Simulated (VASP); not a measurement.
# Si (I4/mmm) in VASP: a series of runs

Runs on Si. Level: PBE+D3(BJ). Tasks: single point.

All numbers are computed with VASP 6.6.1; they aren't measurements. Logs are shortened: lines on timing, memory, paths and dates and some standing lists are left out, and cuts for length are marked.

## 1. The cell of the first run

Symmetry: I4/mmm, No. 139, tetragonal system. Conventional cell: a = 2.725 Å, b = 2.725 Å, c = 3.699 Å, α = 90.00°, β = 90.00°, γ = 90.00°. Within 3.5 Å of Si (site symmetry 4/mmm) lie 12 Si at 2.67 to 2.72 Å.

## 2. Single point, PBE+D3(BJ)

INCAR reads:

```
SYSTEM = Si
  PREC = Accurate
  ENCUT = 520
  EDIFF = 1E-6
  ISMEAR = 0
  SIGMA = 0.15
  LREAL = .FALSE.
  LASPH = .TRUE.
  NELM = 80
  ALGO = Normal
  ISIF = 2
  LWAVE = .FALSE.
  LCHARG = .FALSE.
  GGA = PE
  IVDW = 12
  NBANDS = 8
```

KPOINTS reads:

```
regular mesh
0
G
  30 30 30
  0 0 0
```

POSCAR reads:

```
Si
1.0
    0.0000000000      1.9265582057      1.8494958775
    1.9265582057      0.0000000000      1.8494958775
    1.9265582057      1.9265582057      0.0000000000
Si
1
Direct
    0.0000000000      0.0000000000      0.0000000000
```

Potentials or basis: VASP PAW PBE potentials, release 64 (Si).

Started as:

```bash
$ cat potpaw_PBE.64/Si/POTCAR > POTCAR
$ mpirun -np 1 vasp_std > vasp.out
```

OUTCAR:

```text
SYSTEM = Si
   PREC = Accurate
   ENCUT = 520
   EDIFF = 1E-6
   ISMEAR = 0
   LREAL = .FALSE.
   LASPH = .TRUE.
   NELM = 80
   ISIF = 2
   GGA = PE
   IVDW = 12
 IVDW          = 12

 ion  position               nearest neighbor table
   1  0.000  0.000  0.000-

  LATTYP: Found a body centered tetragonal cell.
 ALAT       =     2.7245647432
 C/A-ratio  =     1.3576450199

  Lattice vectors:

 A1 = (   0.0000000000,  -1.9265582057,  -1.8494958775)
 A2 = (   0.0000000000,   1.9265582057,  -1.8494958775)
 A3 = (   1.9265582057,   0.0000000000,   1.8494958775)

Analysis of symmetry for initial positions (statically):
=====================================================================
 Subroutine PRICEL returns:
 Original cell was already a primitive cell.

 Routine SETGRP: Setting up the symmetry group for a
 body centered tetragonal supercell.

 Subroutine GETGRP returns: Found 16 space group operations
 (whereof 16 operations were pure point group operations)
 out of a pool of 16 trial point group operations.

The static configuration has the point symmetry D_4h.

Analysis of symmetry for dynamics (positions and initial velocities):
=====================================================================
 Subroutine PRICEL returns:
 Original cell was already a primitive cell.

 Routine SETGRP: Setting up the symmetry group for a
 body centered tetragonal supercell.

 Subroutine GETGRP returns: Found 16 space group operations
 (whereof 16 operations were pure point group operations)
 out of a pool of 16 trial point group operations.

The dynamic configuration has the point symmetry D_4h.

 Subroutine INISYM returns: Found 16 space group operations
 (whereof 16 operations are pure point group operations),
 and found     1 'primitive' translations

----------------------------------------------------------------------------------------

                                     Primitive cell

  volume of cell :      13.7293

  direct lattice vectors                    reciprocal lattice vectors
     0.000000000  1.926558206  1.849495878    -0.259530181  0.259530181  0.270343939
     1.926558206  0.000000000  1.849495878     0.259530181 -0.259530181  0.270343939
     1.926558206  1.926558206  0.000000000     0.259530181  0.259530181 -0.270343939

  length of vectors
     2.670629424  2.670629424  2.724564743     0.455848303  0.455848303  0.455848303

  position of ions in fractional coordinates (direct lattice)
     0.000000000  0.000000000  0.000000000

  ion indices of the primitive-cell ions
[... 77 lines left out ...]
   NSW    =      0    number of steps for IOM
   IBRION =     -1    ionic relax: 0-MD 1-quasi-New 2-CG
   NFREE  =      0    steps in history (QN), initial steepest desc. (CG)
   ISIF   =      2    stress and relaxation
   ISYM   =      2    0-nonsym 1-usesym 2-fastsym
   POTIM  = 0.5000    time-step for ionic-motion
   TEBEG  =    0.0;   TEEND  =   0.0 temperature during run
   PSTRESS=    0.0 pullay stress
   NELECT =       4.0000    total number of electrons
   NUPDOWN=      -1.0000    fix difference up-down
   EMIN   =  10.00;   EMAX   =-10.00  energy-range for DOS
   EFERMI =   0.00;   METHOD = LEGACY
   ISMEAR =     0;   SIGMA  =   0.15  broadening in eV -4-tet -1-fermi 0-gaus
   EFERMI_NEDOS =   21; number of points for ismear=-14 and -15
   IALGO  =     38    algorithm
   IMIX   =      4    mixing-type and parameters
     AMIX     =   0.40;   BMIX     =  1.00
     AMIX_MAG =   1.60;   BMIX_MAG =  1.00
  volume/ion in A,a.u.               =      13.73        92.65
  Fermi-wavevector in a.u.,A,eV,Ry     =   1.085290  2.050900 16.025668  1.177853
  Thomas-Fermi vector in A             =   2.221400
   LORBIT       =      0    0 simple, 1 ext, 2 COOP (PROOUT), +10 PAW based schemes
   GGA     = PE    functional components
   LHFCALC =     F    Hartree Fock is set to
   AEXX    =    0.0000 exact exchange contribution
   IVDW    =    12    specifies the selected vdW correction
   LEPSILON=     F    determine dielectric tensor
   LRPA    =     F    only Hartree local field effects (RPA)
 non-spin polarized calculation
 Gauss-broadening in eV      SIGMA  =   0.15
  energy-cutoff  :      520.00
  volume of cell :       13.73
 maximum number of plane-waves:       386
   NGX =  9   NGY =  9   NGZ = 11

 number of electron       4.0000000 magnetization

 Free energy of the ion-electron system (eV)
  ---------------------------------------------------
  ext. energy  EPLUGINS =         0.00000000
  ---------------------------------------------------
  free energy    TOTEN  =        -4.88027198 eV

  energy without entropy =       -4.87564365  energy(sigma->0) =       -4.87795781

 E-fermi :  10.9113     XC(G=0): -11.4089

 val. band max:       10.9108290179   @ k =   0.5000   0.0333   0.3667
 cond. band min:      10.9112978636   @ k =  -0.2333   0.4000   0.2000
 fundamental gap:      0.0004688456
 Fermi energy:        10.9112730625

 k-point     1 :       0.0000    0.0000    0.0000
  band No.  band energies     occupation
      1      -4.0705      2.00000
      2      22.6130      0.00000
      3      22.7089      0.00000
      4      22.7089      0.00000
      5      22.8581      0.00000
      6      22.8581      0.00000
      7      23.3954      0.00000
      8      28.5000      0.00000
[... 243 lines left out ...]
 k-point    24 :       0.2667    0.0333    0.0000
  band No.  band energies     occupation
      1      -2.0576      2.00000
      2      11.9839      0.00000
      3      19.0789      0.00000
      4      20.6060      0.00000
      5      24.2914      0.00000
      6      24.6587      0.00000
      7      25.2440      0.00000
      8      28.5268      0.00000

 [... further k-points ...]

------------------------ aborting loop because EDIFF is reached ----------------------------------------

 Edisp (eV)   -0.45240

 E8    (eV) :    -0.1850

  FORCE on cell =-STRESS in cart. coord.  units (eV):
  Direction    XX          YY          ZZ          XY          YZ          ZX
  --------------------------------------------------------------------------------------
  -------------------------------------------------------------------------------------
  Total      -0.04390    -0.04390    -0.05746     0.00000    -0.00000    -0.00000
  in kB      -5.12285    -5.12285    -6.70531     0.00000    -0.00000    -0.00000
  external pressure =       -5.65 kB  Pullay stress =        0.00 kB

 VOLUME and BASIS-vectors are now :
 -----------------------------------------------------------------------------
  energy-cutoff  :      520.00
  volume of cell :       13.73
      direct lattice vectors                 reciprocal lattice vectors
     0.000000000  1.926558206  1.849495878    -0.259530181  0.259530181  0.270343939
     1.926558206  0.000000000  1.849495878     0.259530181 -0.259530181  0.270343939
     1.926558206  1.926558206  0.000000000     0.259530181  0.259530181 -0.270343939

 POSITION                                       TOTAL-FORCE (eV/Angst)
 -----------------------------------------------------------------------------------
      0.00000      0.00000      0.00000         0.000000     -0.000000      0.000000
 -----------------------------------------------------------------------------------
    total drift:                                0.000000      0.000000     -0.000000

  FREE ENERGIE OF THE ION-ELECTRON SYSTEM (eV)
  ---------------------------------------------------
  free  energy   TOTEN  =        -5.3326755720 eV

  energy  without entropy=       -5.3280472425  energy(sigma->0) =       -5.33036141
```

Run time: 58 s. Hardware: 1 thread of Intel Xeon 6975P-C (Granite Rapids), shared host; peak memory 0.28 GiB.

Results:

| Item | Value |
| --- | --- |
| Free energy | -5.3327 eV |
| Pressure | -0.6 GPa |
| Band gap on the k mesh | zero (bands 2 and 3 overlap by 15.12 eV) |
| Dispersion energy per atom | -0.452 eV |

Levels at points of the mesh, in eV from the Fermi level:
```csv
k point,band 1,band 2,band 3,band 4,band 5,band 6,band 7
"(0.00, 0.00, 0.00)",-14.98,11.70,11.80,11.80,11.95,11.95,12.48
"(0.50, 0.00, 0.00)",-7.79,-7.33,8.52,9.46,10.48,11.35,14.02
"(0.50, 0.50, 0.00)",-5.23,-3.90,2.78,2.78,3.96,6.48,25.14
"(0.50, 0.00, 0.50)",-5.84,-4.90,3.42,3.80,4.46,7.42,25.34
```

## 3. Single point, PBE+D3(BJ)

INCAR reads:

```
SYSTEM = Si
PREC = Accurate ; ENCUT = 520
EDIFF = 1E-6 ; ISMEAR = 0
SIGMA = 0.15 ; LREAL = .FALSE.
LASPH = .TRUE. ; NELM = 80
ALGO = Normal ; ISIF = 2
LWAVE = .FALSE. ; LCHARG = .FALSE.
GGA = PE ; IVDW = 12
NBANDS = 8
```

KPOINTS reads:

```
Automatic mesh
0
G
  30 30 30
  0 0 0
```

POSCAR reads:

```
Si
1.0
    0.0000000000      1.8698615267      1.9633546030
    1.8698615267      0.0000000000      1.9633546030
    1.8698615267      1.8698615267      0.0000000000
Si
1
Direct
    0.0000000000      0.0000000000      0.0000000000
```

Potentials or basis: VASP PAW PBE potentials, release 64 (Si).

Started as:

```bash
$ cat potpaw_PBE.64/Si/POTCAR > POTCAR
$ mpirun -np 1 vasp_std > vasp.out
```

Run time: 55 s. Hardware: 1 thread of Intel Xeon 6975P-C (Granite Rapids), shared host; peak memory 0.29 GiB.

Results (log left out):

- Free energy: -5.3332 eV
- Pressure: -0.5 GPa
- Band gap on the k mesh: zero (bands 2 and 3 overlap by 15.43 eV)
- Dispersion energy per atom: -0.452 eV

Stress tensor (GPa, compression positive):
```
-0.83  0.00  0.00
 0.00 -0.83  0.00
 0.00  0.00  0.19
```

Levels at points of the mesh, in eV from the Fermi level:
| k point | band 1 | band 2 | band 3 | band 4 | band 5 | band 6 | band 7 |
| --- | --- | --- | --- | --- | --- | --- | --- |
| (0.00, 0.00, 0.00) | -14.99 | 11.69 | 11.74 | 11.74 | 11.79 | 12.35 | 12.35 |
| (0.50, 0.00, 0.00) | -7.79 | -7.33 | 8.31 | 9.66 | 10.26 | 11.59 | 14.01 |
| (0.50, 0.50, 0.00) | -6.10 | -5.36 | 3.98 | 3.98 | 4.66 | 7.85 | 25.58 |
| (0.50, 0.00, 0.50) | -5.41 | -4.17 | 2.78 | 3.26 | 4.12 | 6.74 | 25.10 |
